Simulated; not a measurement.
**Cr: equation of state with PBEsol**

Cr:

```xyz
2
Lattice="2.7140 0.0000 0.0000 -1.3570 2.3504 0.0000 0.0000 0.0000 4.4100" Properties=species:S:1:pos:R:3 pbc="T T T"
Cr    1.3570    0.7835    3.3075
Cr    0.0000    1.5669    1.1025
```

This isn't the form of Cr at room conditions, which is bcc.

```json
{
 "Program": "unnamed code",
 "Task": "equation of state",
 "Functional": "PBEsol",
 "Potentials or basis": "all-electron LAPW, scalar-relativistic",
 "Basis error allowed": "0.001 eV/atom",
 "k mesh": "11 × 11 × 6",
 "Occupations": "fermi-dirac, width 0.05 eV",
 "Spin": "collinear spin, ferromagnetic start",
 "Starting moments": "[3.0, 3.0] μB"
}
```

```
Equilibrium volume                        : 12.76 Å³/atom (rough: see the caveat)
Bulk modulus at fixed shape and positions : 838 GPa (rough)
```

Energy against volume, from the lowest point:
| volume (Å³/atom) | energy (meV/atom) |
| --- | --- |
| 13.222 | 0.00 |
| 13.503 | 48.57 |
| 13.784 | 100.42 |
| 14.066 | 155.41 |
| 14.347 | 211.96 |
| 14.628 | 257.67 |
| 14.910 | 291.44 |

All runs of the series together: 14 min on 2 threads of Arm Neoverse V1, with other jobs on the host.

Caveat: the fit is doubtful: noisy points or a state that changes with volume; the minimum lies near or beyond the end of the volumes run; the cell was scaled at fixed shape and fractional positions, which overstates the stiffness of a crystal with free parameters, most of all of layers and chains; the starting moments weren't kept.
